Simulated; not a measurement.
A run of the program is set up as follows.

File input.yaml:

```yaml
crystal:
  lattice:
    - [1.6116010558, 0.9304583034, 5.1727025522]
    - [-1.6116010558, 0.9304583034, 5.1727025522]
    - [0.0, -1.8609166068, 5.1727025522]
  atoms:
    - { symbol: Nb, position: [0.0, 0.0, 0.0] }
    - { symbol: Zr, position: [0.5, 0.5, 0.5] }
    - { symbol: "N", position: [0.250783, 0.250783, 0.250783] }
    - { symbol: "N", position: [0.749217, 0.749217, 0.749217] }
kpoints:
  mp_grid: { grid: [10, 10, 10] }
  band_path:
    path:
      - [0.0, 0.0, 0.0]
      - [0.5, 0.0, 0.0]
      - [0.5, 0.1882375317, -0.1882375317]
    npoints: 6
scf:
  occupations: { method: fermi_dirac, width: 0.05 }
hamiltonian:
  xc: pbesol
  pseudopotentials: { kind: all_electron, lapw: { basis_error: 0.002 } }
output:
  forces: true
  stress: true
  eigenvalues: true
```

Potentials or basis: all-electron LAPW, scalar-relativistic.

The run is started by

```console
$ dft run input.yaml --threads 2 --pin off --max-ram 8192MiB --backend cpu --events-out ev --progress --plain --runs-dir out
```

(1) Predict the band gap along the path.

(2) Predict the pressure.

(3) Estimate the largest force.

Results:

(1) none (metal or under the smearing width).

(2) -12.5 GPa.

(3) 0.088 eV/Å.

Timing: the PBEsol band structure behind this (4 atoms in its input) took 22 s of wall time on 2 threads of Intel Xeon 6975P-C (Granite Rapids), with a peak memory of 0.79 GiB. The host was shared, so the time is rough. The program was a development build.
